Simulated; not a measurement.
The system is TaF3.

```
Ta F
1.0
     3.90120    0.00000    0.00000
     0.00000    3.90120    0.00000
     0.00000    0.00000    3.90120
Ta F
1 3
Direct
  0.00000 0.00000 0.00000
  0.00000 0.00000 0.50000
  0.00000 0.50000 0.00000
  0.50000 0.00000 0.00000
```

| Item | Value |
| --- | --- |
| Program | unnamed code |
| Task | relaxation of cell and atoms |
| Functional | PBE |
| Potentials or basis | built-in PAW |
| Cutoff | 420 eV (not typed: the program's choice for these potentials) |
| k mesh | 7 × 7 × 7 |
| Occupations | fermi-dirac, width 0.05 eV |
| Spin | no spin polarisation |
| Hubbard terms | Ta d U = 1 eV |

At the start: volume 14.84 Å³/atom.

**Question.** How do energy, volume and symmetry change on relaxing?

**Answer.** It ends after 10 steps and the volume is 17.62 Å³/atom (+18.7 %); space group Pm-3m (No. 221, to 0.05 Å).

Step by step:
```
step  energy change (eV)  largest force (eV/Å)  volume (Å³)
   1              0.0000                0.0000        59.37
   2             -0.6724                0.0000        67.98
   3             -0.6768                0.0000        68.90
   4             -0.6764                0.0000        69.07
   5             -0.7663                0.0000        69.07
   6             -0.7715                0.0000        70.21
   7             -0.7708                0.0000        70.46
   8             -0.7763                0.0000        70.46
   9             -0.7762                0.0000        70.50
  10             -0.7762                0.0000        70.50
```

Final structure:
```cif
data_structure
_symmetry_space_group_name_H-M 'P 1'
_symmetry_Int_Tables_number 1
_cell_length_a 4.1311
_cell_length_b 4.1311
_cell_length_c 4.1311
_cell_angle_alpha 90.000
_cell_angle_beta 90.000
_cell_angle_gamma 90.000
_cell_volume 70.50
loop_
_atom_site_label
_atom_site_type_symbol
_atom_site_fract_x
_atom_site_fract_y
_atom_site_fract_z
_atom_site_occupancy
Ta1 Ta 0.00000 0.00000 0.00000 1
F1 F 0.00000 0.00000 0.50000 1
F2 F 0.00000 0.50000 0.00000 1
F3 F 0.50000 0.00000 0.00000 1
```

Caveat: the volume moved by over 15 %; the plane-wave basis is chosen anew once the cell has moved, so the energies of steps on either side of that aren't comparable; the pressure holds a Pulay correction of +0.5 GPa for the finite cutoff; U without spin polarisation on a metal has little footing.

Cost: the PBE+U cell relaxation behind this (4 atoms in its input) took 13 s on 2 threads of Arm Neoverse V1, with a peak memory of 0.35 GiB. Command: `dft run input.yaml --threads 2 --pin off --max-ram 5632MiB --backend cpu --events-out ev --progress --plain --runs-dir out`. The host was shared with other jobs. The program was a development build.
